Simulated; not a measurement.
# What is wrong with this input? (AlCu₃)

Someone meant to compute AlCu₃ with PBE, plane waves and PAW and wrote this input.

```yaml
crystal:
  lattice:
    - [4.1725144, 0.0, 0.0]
    - [0.0, 5.10701746, 0.0]
    - [0.0, 0.0, 4.51171531]
  atoms:
    - { symbol: Al, position: [0.0, 0.0, 0.66111] }
    - { symbol: Al, position: [0.5, 0.5, 0.33889] }
    - { symbol: Cu, position: [0.0, 0.5, 0.66267495] }
    - { symbol: Cu, position: [0.5, 0.0, 0.33732505] }
    - { symbol: Cu, position: [0.0, 0.25094031, 0.16006468] }
    - { symbol: Cu, position: [0.0, 0.74905969, 0.16006468] }
    - { symbol: Cu, position: [0.5, 0.24905969, 0.83993532] }
    - { symbol: Cu, position: [0.5, 0.75094031, 0.83993532] }
basis:
  ecutwfc: 110
kpoints:
  mp_grid: { grid: [8, 8, 8] }
hamiltonian:
  xc: pbe
scf:
  occupations: { method: gaussian, width: 0.1 }
  max_iter: 91
output:
  forces: true
  stress: true
  eigenvalues: true
```

Command:

```bash
dft run input.yaml --threads 2 --pin off --max-ram 5120MiB --backend cpu --events-out ev --progress --plain --runs-dir out
```

Output, shortened (HF is the Harris–Foulkes energy, dr2 the density residual in eV):

```text
Warning: basis.ecutwfc = 110 eV is below the records' recommended 420 eV, and the density's cutoff is lower with it unless basis.ecutrho_ratio is high enough to keep the records' density cutoff: compare with a run at a higher cutoff
Pseudopotential: Al, paw, valence charge 3, recommended cutoff 420 eV (normal)
Pseudopotential: Cu, paw, valence charge 19, recommended cutoff 420 eV (normal)
Crystal: 8 atoms, lattice volume = 96.141 Å³
Basis set: ecut = 110 eV, 261 PW (Γ), exchange–correlation on 30×36×32 points (8 copies of the dense FFT grid, shifted against one another)
Bands: 72, of which v1, the nominal top of the filled ones, is band 60 counted from 1 (59 counted from 0)
Symmetry: 8 space group operations
Space group: Pmmn (ITA 59), of the structure as read, at distance tolerance 4.6e-5 Å
k-points: 125 of 512
Initial density: superposition of atomic densities, corrected by the library's trained network
SCF iter   1: HF=-39578.703461 eV  Δρ=1.93e0  dr2=1.83e3
SCF iter   2: HF=-38675.807373 eV  Δρ=7.50e-1  dr2=2.94e2
SCF iter   3: HF=-38533.005572 eV  Δρ=2.20e-1  dr2=4.02e1
SCF iter   4: HF=-38519.000846 eV  Δρ=8.98e-2  dr2=8.79e0
   ...
SCF iter  11: HF=-38515.558417 eV  Δρ=1.59e-4  dr2=3.49e-5
SCF iter  12: HF=-38515.558411 eV  Δρ=7.71e-5  dr2=8.25e-6
SCF iter  13: F=-38515.558410 eV  HF=-38515.558410 eV  Δρ=4.99e-6  dr2=3.47e-8
SCF 1 converged in 13 iterations: F = -38515.558410 eV  dr2 = 3.47e-8
SCF converged after 13 iterations
Free energy (F): -38515.558410 eV
E sigma→0 (E₀):  -38515.553282 eV
Entropy (-TS):   -0.010255 eV (-1.282 meV/atom)
Fermi energy:    16.768658 eV
--- Forces (eV/Å), atoms counted from 1 ---
  atom   1  Al    -0.00000000     0.00000000     0.25479858
  atom   2  Al     0.00000000     0.00000000    -0.25479858
  atom   3  Cu    -0.00000000     0.00000000     0.53713169
  atom   4  Cu     0.00000000     0.00000000    -0.53713169
  atom   5  Cu    -0.00000000    -0.07318849     0.28532603
  atom   6  Cu    -0.00000000     0.07318849     0.28532603
  atom   7  Cu     0.00000000     0.07318849    -0.28532603
  atom   8  Cu     0.00000000    -0.07318849    -0.28532603
--- Stress (GPa, compression-positive) ---
      147.787431       0.000000       0.000000
        0.000000      41.028531       0.000000
        0.000000       0.000000     126.974004
  P = ⅓ Tr σ = 105.2633 GPa (1052.633 kbar)
```

Question: The run finished without an error. What is wrong all the same?

Answer: The fault is a cutoff far under the potentials' need. The plane waves can't represent the pseudo-wavefunctions. The cure is the recommended cutoff.

Fix (which also takes the iteration limit of the reference run):

```diff
 basis:
-  ecutwfc: 110
+  ecutwfc: 420
 scf:
-  max_iter: 91
```

The mended run converges, with no gap, a pressure of 5.79 GPa. The faulty run's energy lay 289 eV per atom higher.

Time of the mended run: 44 s on 2 threads of AMD EPYC (Zen 3) (shared host), peak memory 0.83 GiB.